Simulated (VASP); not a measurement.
## HgS: single point with LDA

Crystal: HgS.

```
Hg S
1.0
     0.00000    2.92585    2.92585
     2.92585    0.00000    2.92585
     2.92585    2.92585    0.00000
Hg S
1 1
Direct
  0.00000 0.00000 0.00000
  0.75000 0.75000 0.75000
```

Measurements of this composition are mostly on another form, of space group No. 152.

```
Program                : VASP 6.6.1
Task                   : single point
Functional             : LDA
Potentials or basis    : VASP PAW LDA potentials, release 54 (Hg, S)
Cutoff                 : 520 eV
k mesh                 : 8 × 8 × 8
Occupations            : gaussian, width 0.05 eV
Spin                   : no spin polarisation
Further INCAR settings : ALGO = Normal; EDIFF = 1e-06
```

| Property | Result |
| --- | --- |
| Pressure | -0.6 GPa |
| Band gap on the k mesh | none (metal or under the smearing width) |

Levels at points of the mesh, in eV from the Fermi level:
| k point | band 6 | band 7 | band 8 | band 9 | band 10 | band 11 | band 12 | band 13 |
| --- | --- | --- | --- | --- | --- | --- | --- | --- |
| (0.00, 0.00, 0.00) | -6.27 | -0.64 | -0.02 | -0.02 | -0.02 | 5.86 | 5.86 | 5.86 |
| (0.50, 0.00, 0.00) | -5.86 | -5.64 | -1.01 | -1.01 | 1.43 | 6.61 | 6.61 | 6.69 |
| (0.50, 0.50, 0.00) | -5.84 | -4.96 | -2.39 | -2.39 | 3.10 | 3.18 | 8.26 | 10.06 |

It took 7.6 s on 1 thread of Intel(R) Xeon(R) Platinum 8488C (Sapphire Rapids) (shared host), peak memory 0.16 GiB.

Spin-orbit coupling is left out, which matters for the levels of Hg.
